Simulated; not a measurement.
GaAs (F-43m): PBEsol against r²SCAN and LDA

```
CELL_PARAMETERS angstrom
0.00000 2.82920 2.82920
2.82920 0.00000 2.82920
2.82920 2.82920 0.00000
ATOMIC_POSITIONS crystal
Ga 0.00000 0.00000 0.00000
As 0.75000 0.75000 0.75000
```

This cell (22.65 Å³ an atom) was relaxed by PAW under PBEsol, and each functional gets its own cell relaxed so. Quantity: elastic moduli (Hill averages, relaxed ions; θ_D from sound speeds over directions).

Runs: (1) PBEsol, all-electron LAPW, scalar-relativistic; k mesh 8×8×8, strains of ±0.008, fixed occupations, basis error target 1 meV/atom. (2) r²SCAN, all-electron LAPW, scalar-relativistic; k mesh 8×8×8, strains of ±0.003, fixed occupations, basis error target 1 meV/atom. (3) LDA, all-electron LAPW, scalar-relativistic; k mesh 8×8×8, strains of ±0.008, fixed occupations, basis error target 1 meV/atom.

Under PBEsol: B = 69.5 GPa, G = 43.4 GPa, C11 = 110 GPa, C44 = 55.1 GPa, ν = 0.242, θ_D = 332 K.

Problem. Which way does r²SCAN move the volume, and by how much?

Solution. a = 5.667 Å, 22.75 Å³ an atom: 0.5 % larger.

Problem. What does r²SCAN give for these quantities?

Solution. 

```tsv
quantity	PBEsol	r²SCAN	change
B	69.5 GPa	72.7 GPa	+5 %
G	43.4 GPa	47.8 GPa	+10 %
C11	110 GPa	118 GPa	+7 %
C44	55.1 GPa	60.4 GPa	+10 %
ν	0.242	0.230	-5 %
θ_D	332 K	348 K	+5 %
```

Problem. Which way does LDA move the volume, and by how much?

Solution. a = 5.603 Å, 21.99 Å³ an atom: 2.9 % smaller.

Problem. What does LDA give for these quantities?

Solution. 

```tsv
quantity	PBEsol	LDA	change
B	69.5 GPa	74.5 GPa	+7 %
G	43.4 GPa	46.1 GPa	+6 %
C11	110 GPa	117 GPa	+7 %
C44	55.1 GPa	58.6 GPa	+6 %
ν	0.242	0.244	under 1 %
θ_D	332 K	340 K	+3 %
```

Limits of these numbers: constants at zero field, no piezoelectric stiffening.

Wall-clock times with 2 atoms in the input: PBEsol elastic-constant run, 4 min on one thread of AMD EPYC 7R43 (Zen 3); r2SCAN elastic-constant run, 7 min on one thread of Intel Xeon Platinum 8259CL (Skylake/Cascade Lake); LDA elastic-constant run, 12 min on one thread of Arm Neoverse V1. Launch command of the longest: `dft run input.yaml --threads 1 --pin off --max-ram 2560MiB --backend cpu --events-out ev --progress --plain --runs-dir out`. Each time covers all that its run computed. The hosts were shared with other jobs. The program was a development build.
